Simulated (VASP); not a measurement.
Write the native input for VASP 6.6.1 that does the following.

| Item | Value |
| --- | --- |
| Task | single point |
| Functional | PBE |
| Potentials or basis | VASP PAW PBE potentials, release 64 (Sr_sv, V_sv, O) |
| Cutoff | 520 eV |
| k mesh | 9 × 9 × 9 |
| Occupations | fermi-dirac, width 0.1 eV |
| Spin | no spin polarisation |
| Dipole correction | no |
| Further INCAR settings | ALGO = Normal; EDIFF = 1e-07; NBANDS = 28 |

The structure of SrVO3 lies in POSCAR:

```
SrVO3
1.0
    3.7441996966      0.0000000000      0.0000000000
    0.0000000000      3.7441996966      0.0000000000
    0.0000000000      0.0000000000      3.7441996966
Sr V O
1 1 3
Direct
    0.5000000000      0.5000000000      0.5000000000
    0.0000000000      0.0000000000      0.0000000000
    0.5000000000      0.0000000000      0.0000000000
    0.0000000000      0.5000000000      0.0000000000
    0.0000000000      0.0000000000      0.5000000000
```

One way to write it, as run:

INCAR

```
SYSTEM = SrVO3
PREC = Accurate
ENCUT = 520
EDIFF = 1E-7
ISMEAR = -1
SIGMA = 0.1
LREAL = .FALSE.
LASPH = .TRUE.
NELM = 100
ALGO = Normal
ISIF = 2
LWAVE = .FALSE.
LCHARG = .FALSE.
GGA = PE
NBANDS = 28
```

KPOINTS

```
regular mesh
0
G
  9 9 9
  0 0 0
```

Potentials or basis: VASP PAW PBE potentials, release 64 (Sr_sv, V_sv, O).

Launch:

```bash
$ cat potpaw_PBE.64/Sr_sv/POTCAR potpaw_PBE.64/V_sv/POTCAR potpaw_PBE.64/O/POTCAR > POTCAR
$ mpirun -np 1 vasp_std > vasp.out
```

Results of the run:

```json
{
 "Pressure": "21.2 GPa",
 "Band gap on the k mesh": "none (metal or under the smearing width)"
}
```

Caveat: so large a pressure means that the cell lies far from this level's equilibrium, or that cutoff or potentials fall short; an odd number of electrons without spin polarisation forces a metal; a magnetic or distorted state may lie lower; the run has no spin polarisation; semilocal functionals often make such compounds metallic where correlation or magnetic order opens a gap, which also shifts bond lengths.

Run time: 41 s on 1 thread of Intel(R) Xeon(R) Platinum 8259CL CPU @ 2.50GHz (Skylake/Cascade Lake), on a shared host, peak memory 0.19 GiB.
